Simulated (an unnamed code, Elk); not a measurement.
## Band table of AgI

```
Ag I
1.0
     4.58000    0.00000    0.00000
     0.00000    4.58000    0.00000
     0.00000    0.00000    6.00000
Ag I
2 2
Direct
  0.00000 0.00000 0.00000
  0.50000 0.50000 0.00000
  0.50000 0.00000 0.30000
  0.00000 0.50000 0.70000
```

Atoms are numbered in the order listed.

The cell is COD entry 1509387, as deposited and not checked against the literature; nothing was relaxed.

Spin–orbit coupling is left out, though it moves levels of the heavy atoms by tenths of an eV or more.

The calculation used DFT, PBE, all-electron APW+lo, Dirac cores, scalar-relativistic bands in Elk 11.2.3 with local patches.

The runs use a Γ-centred 5×5×4 k mesh, Fermi–Dirac smearing of 0.0136 eV, R·Kmax = 8 on the mean sphere radius, lmax = 10, no spin polarisation; the unnamed code's LAPW agrees with Elk's plain run of this crystal within 0.15 eV in the gap (where the two part, Elk's levels and gaps are left out).

Path points, in fractions of the reciprocal vectors: Γ (0.000, 0.000, 0.000), X (0.000, 0.500, 0.000), M (0.500, 0.500, 0.000), Z (0.000, 0.000, 0.500), R (0.000, 0.500, 0.500), A (0.500, 0.500, 0.500). Levels in eV from the valence-band top; bands 19 to 48, counted from the lowest band of the run. The gap is 1.29 eV, direct at Γ.

```
# k(1/Å) point b19 b20 b21 b22 b23 b24 b25 b26 b27 b28 b29 b30 b31 b32 b33 b34 b35 b36 b37 b38 b39 b40 b41 b42 b43 b44 b45 b46 b47 b48
0.000 Γ -12.74 -12.11 -4.71 -4.14 -4.10 -4.10 -3.91 -3.44 -3.44 -2.89 -2.66 -2.64 -2.25 -1.87 -1.87 -0.74 0.00 0.00 1.29 3.38 4.12 5.27 5.27 6.27 9.01 9.32 9.80 10.49 10.49 11.34
0.137 - -12.71 -12.12 -4.66 -4.12 -4.10 -4.10 -3.86 -3.46 -3.43 -2.90 -2.69 -2.65 -2.35 -2.06 -1.76 -0.72 -0.28 -0.03 1.60 3.46 4.07 5.37 5.48 6.33 9.13 9.22 9.25 9.89 10.40 10.71
0.274 - -12.65 -12.14 -4.52 -4.10 -4.09 -4.09 -3.75 -3.53 -3.41 -2.97 -2.77 -2.67 -2.55 -2.41 -1.55 -0.79 -0.76 -0.13 2.17 3.62 4.04 5.66 6.12 6.34 8.55 8.78 9.26 9.29 9.59 10.45
0.412 - -12.55 -12.18 -4.37 -4.08 -4.04 -3.99 -3.63 -3.59 -3.37 -3.10 -2.89 -2.76 -2.74 -2.69 -1.30 -1.15 -1.03 -0.30 2.76 3.76 4.17 6.01 6.12 7.16 8.04 8.16 8.59 8.98 9.68 9.73
0.549 - -12.44 -12.24 -4.29 -4.13 -3.97 -3.75 -3.72 -3.41 -3.33 -3.13 -3.02 -2.98 -2.93 -2.86 -1.38 -1.28 -1.04 -0.52 3.27 3.79 4.48 5.48 6.68 7.67 7.70 7.76 8.60 8.81 8.96 10.75
0.686 X -12.33 -12.33 -4.22 -4.22 -3.87 -3.87 -3.42 -3.42 -3.20 -3.20 -3.10 -3.10 -3.01 -3.01 -1.42 -1.42 -0.77 -0.77 3.64 3.64 4.93 4.93 7.24 7.24 7.57 7.57 8.56 8.56 10.37 10.37
0.857 - -12.32 -12.32 -4.27 -4.27 -3.88 -3.88 -3.45 -3.45 -3.18 -3.18 -3.07 -3.07 -2.88 -2.88 -1.43 -1.43 -0.94 -0.94 3.58 3.58 5.19 5.19 6.11 6.11 8.57 8.57 8.97 8.97 10.58 10.58
1.029 - -12.28 -12.28 -4.43 -4.43 -3.85 -3.85 -3.51 -3.51 -3.22 -3.22 -3.03 -3.03 -2.55 -2.55 -1.47 -1.47 -1.29 -1.29 3.38 3.38 4.58 4.58 6.67 6.67 8.76 8.76 10.22 10.22 11.11 11.11
1.200 - -12.25 -12.25 -4.57 -4.57 -3.79 -3.79 -3.48 -3.48 -3.41 -3.41 -2.90 -2.90 -2.20 -2.20 -1.61 -1.61 -1.54 -1.54 3.21 3.21 3.75 3.75 8.13 8.13 9.10 9.10 10.70 10.70 11.44 11.44
1.372 M -12.23 -12.23 -4.63 -4.63 -3.76 -3.76 -3.50 -3.50 -3.44 -3.44 -2.85 -2.85 -1.94 -1.94 -1.82 -1.82 -1.59 -1.59 3.26 3.26 3.32 3.32 9.00 9.00 9.43 9.43 10.63 10.63 11.33 11.33
1.534 - -12.27 -12.22 -4.61 -4.55 -3.84 -3.75 -3.49 -3.46 -3.45 -3.38 -2.92 -2.86 -2.33 -1.94 -1.81 -1.60 -1.58 -1.44 3.11 3.29 3.57 3.84 8.19 8.63 8.85 8.94 10.35 10.65 11.60 11.67
1.695 - -12.36 -12.20 -4.54 -4.31 -3.98 -3.79 -3.57 -3.51 -3.32 -3.17 -2.97 -2.86 -2.82 -2.01 -1.91 -1.42 -1.31 -1.10 3.08 3.39 4.16 4.81 7.02 7.73 7.92 8.20 9.36 10.51 11.66 12.04
1.857 - -12.49 -12.17 -4.44 -4.17 -3.99 -3.92 -3.75 -3.42 -3.37 -3.12 -2.91 -2.84 -2.84 -2.20 -1.88 -1.21 -0.97 -0.70 2.90 3.51 4.52 6.07 6.41 6.59 7.24 7.88 8.51 10.30 11.21 12.02
2.019 - -12.62 -12.14 -4.46 -4.25 -4.04 -3.93 -3.68 -3.68 -3.38 -2.96 -2.80 -2.71 -2.69 -2.19 -1.85 -0.84 -0.74 -0.34 2.39 3.58 4.26 5.72 6.19 6.71 7.46 8.27 8.61 10.15 10.30 11.38
2.180 - -12.70 -12.12 -4.64 -4.15 -4.12 -4.05 -3.84 -3.49 -3.41 -2.90 -2.70 -2.65 -2.41 -2.00 -1.85 -0.70 -0.33 -0.09 1.70 3.48 4.09 5.33 5.61 6.38 8.78 9.09 9.38 9.85 10.24 10.73
2.342 Γ -12.74 -12.11 -4.71 -4.14 -4.10 -4.10 -3.91 -3.44 -3.44 -2.89 -2.66 -2.64 -2.25 -1.87 -1.87 -0.74 0.00 0.00 1.29 3.38 4.12 5.27 5.27 6.27 9.01 9.32 9.80 10.49 10.49 11.34
2.473 - -12.72 -12.13 -4.70 -4.16 -4.12 -4.12 -3.91 -3.41 -3.41 -2.88 -2.66 -2.64 -2.25 -1.82 -1.82 -0.83 -0.08 -0.08 1.53 3.42 4.17 5.34 5.34 5.98 8.85 9.45 9.78 10.12 10.12 11.14
2.604 - -12.66 -12.19 -4.67 -4.23 -4.18 -4.18 -3.90 -3.36 -3.36 -2.88 -2.66 -2.64 -2.25 -1.67 -1.67 -0.98 -0.29 -0.29 2.11 3.55 4.25 5.43 5.54 5.54 7.92 9.38 9.38 9.73 10.36 10.44
2.735 - -12.59 -12.27 -4.62 -4.32 -4.23 -4.23 -3.90 -3.32 -3.32 -2.87 -2.66 -2.65 -2.25 -1.45 -1.45 -1.08 -0.56 -0.56 2.81 3.74 4.22 4.92 5.77 5.77 7.13 8.79 8.79 9.67 9.68 11.42
2.866 Z -12.54 -12.32 -4.58 -4.37 -4.25 -4.25 -3.90 -3.31 -3.31 -2.87 -2.66 -2.66 -2.25 -1.30 -1.30 -1.12 -0.73 -0.73 3.26 3.86 4.05 4.68 5.88 5.88 6.83 8.56 8.56 9.41 9.66 11.42
3.037 - -12.52 -12.32 -4.52 -4.42 -4.23 -4.15 -3.84 -3.36 -3.35 -2.89 -2.73 -2.71 -2.38 -1.71 -1.18 -0.97 -0.73 -0.71 3.17 3.70 4.53 4.97 5.82 5.88 6.93 8.15 8.59 9.77 9.84 11.40
3.209 - -12.46 -12.30 -4.45 -4.38 -4.17 -3.97 -3.69 -3.50 -3.44 -2.96 -2.91 -2.83 -2.64 -2.38 -0.95 -0.78 -0.72 -0.68 2.90 3.17 5.38 5.66 5.73 6.55 7.29 7.35 8.82 10.11 10.13 10.34
3.380 - -12.39 -12.30 -4.39 -4.22 -4.05 -3.80 -3.69 -3.59 -3.47 -3.09 -3.07 -2.99 -2.93 -2.88 -0.77 -0.66 -0.64 -0.62 2.59 2.66 5.76 5.82 6.18 6.60 7.87 8.23 9.19 9.39 9.92 10.77
3.551 R -12.32 -12.32 -4.24 -4.24 -3.88 -3.88 -3.72 -3.72 -3.20 -3.20 -3.12 -3.12 -3.06 -3.06 -0.67 -0.67 -0.57 -0.57 2.45 2.45 6.05 6.05 6.17 6.17 8.43 8.43 9.66 9.66 10.69 10.69
3.689 - -12.32 -12.32 -4.22 -4.22 -3.89 -3.89 -3.70 -3.70 -3.26 -3.26 -3.10 -3.10 -3.00 -3.00 -1.00 -1.00 -0.51 -0.51 2.69 2.69 5.65 5.65 6.63 6.63 8.51 8.51 9.71 9.71 10.28 10.28
3.826 - -12.29 -12.29 -4.21 -4.21 -3.87 -3.87 -3.67 -3.67 -3.29 -3.29 -3.09 -3.09 -2.88 -2.88 -1.48 -1.48 -0.69 -0.69 3.22 3.22 5.32 5.32 7.27 7.27 8.31 8.31 9.33 9.33 10.48 10.48
3.963 - -12.26 -12.26 -4.23 -4.23 -3.82 -3.82 -3.63 -3.63 -3.29 -3.29 -3.03 -3.03 -2.77 -2.77 -1.89 -1.89 -1.04 -1.04 3.82 3.82 5.16 5.16 7.76 7.76 8.22 8.22 8.58 8.58 11.43 11.43
4.100 - -12.24 -12.24 -4.26 -4.26 -3.76 -3.76 -3.60 -3.60 -3.32 -3.32 -2.90 -2.90 -2.65 -2.65 -2.16 -2.16 -1.43 -1.43 4.32 4.32 5.12 5.12 7.42 7.42 7.84 7.84 9.35 9.35 11.78 11.78
4.237 A -12.23 -12.23 -4.28 -4.28 -3.74 -3.74 -3.59 -3.59 -3.35 -3.35 -2.85 -2.85 -2.50 -2.50 -2.30 -2.30 -1.62 -1.62 4.53 4.53 5.12 5.12 7.27 7.27 7.59 7.59 10.04 10.04 11.76 11.76
4.399 - -12.25 -12.23 -4.32 -4.19 -3.78 -3.76 -3.63 -3.59 -3.32 -3.30 -2.93 -2.85 -2.76 -2.63 -2.32 -1.85 -1.61 -1.23 4.12 4.49 4.83 5.36 7.35 7.58 7.69 8.14 9.18 9.19 11.04 11.35
4.561 - -12.31 -12.25 -4.41 -3.95 -3.89 -3.85 -3.73 -3.68 -3.23 -3.19 -3.06 -2.97 -2.85 -2.69 -1.98 -1.56 -1.31 -0.67 3.49 4.36 4.42 5.78 7.37 7.79 7.92 8.07 8.10 9.31 9.79 11.05
4.722 - -12.39 -12.27 -4.48 -4.15 -3.99 -3.86 -3.64 -3.63 -3.45 -3.09 -3.03 -2.91 -2.83 -2.36 -1.59 -1.50 -0.94 -0.33 3.10 4.18 4.35 6.28 6.38 6.66 7.70 8.36 8.38 8.42 10.62 11.75
4.884 - -12.46 -12.30 -4.48 -4.38 -4.12 -4.01 -3.71 -3.50 -3.42 -2.94 -2.87 -2.80 -2.66 -1.94 -1.42 -1.18 -0.85 -0.37 3.05 4.01 4.71 5.21 5.65 7.02 7.16 7.47 8.60 8.99 11.06 11.42
5.046 - -12.52 -12.32 -4.53 -4.43 -4.22 -4.17 -3.85 -3.37 -3.33 -2.88 -2.72 -2.70 -2.37 -1.54 -1.34 -0.97 -0.86 -0.60 3.19 3.90 4.34 4.94 5.48 6.23 6.91 8.15 8.60 9.44 10.07 11.64
5.207 Z -12.54 -12.32 -4.58 -4.37 -4.25 -4.25 -3.90 -3.31 -3.31 -2.87 -2.66 -2.66 -2.25 -1.30 -1.30 -1.12 -0.73 -0.73 3.26 3.86 4.05 4.68 5.88 5.88 6.83 8.56 8.56 9.41 9.66 11.42
5.380 - -12.56 -12.29 -4.57 -4.38 -4.23 -4.16 -3.87 -3.35 -3.34 -2.88 -2.70 -2.69 -2.34 -1.62 -1.32 -1.08 -0.61 -0.61 2.93 3.77 4.39 4.97 5.78 5.85 7.09 8.42 8.66 9.69 9.89 11.06
5.553 - -12.56 -12.23 -4.49 -4.35 -4.17 -4.02 -3.76 -3.46 -3.41 -2.95 -2.80 -2.77 -2.54 -2.11 -1.30 -1.18 -0.43 -0.42 2.49 3.68 4.62 5.51 5.70 6.43 7.61 8.09 8.85 9.45 9.69 10.86
5.725 - -12.52 -12.21 -4.35 -4.24 -4.08 -3.92 -3.62 -3.58 -3.43 -3.09 -2.89 -2.87 -2.76 -2.54 -1.30 -1.20 -0.62 -0.38 2.53 3.68 4.54 5.92 6.01 7.28 7.74 7.76 9.00 9.11 9.91 10.27
5.898 - -12.44 -12.25 -4.29 -4.14 -3.97 -3.74 -3.73 -3.41 -3.35 -3.14 -3.02 -2.98 -2.95 -2.85 -1.39 -1.12 -1.02 -0.52 3.12 3.72 4.59 5.56 6.53 7.52 7.60 8.01 8.65 8.94 9.40 10.63
6.070 X -12.33 -12.33 -4.22 -4.22 -3.87 -3.87 -3.42 -3.42 -3.20 -3.20 -3.10 -3.10 -3.01 -3.01 -1.42 -1.42 -0.77 -0.77 3.64 3.64 4.93 4.93 7.24 7.24 7.57 7.57 8.56 8.56 10.37 10.37
```

Wall-clock times with 4 atoms in the input: unnamed code, 39 s on one thread of Intel Xeon 6975P-C (Granite Rapids). The times give a sense of scale. Some hosts were shared with other jobs. The unnamed code was a development build.
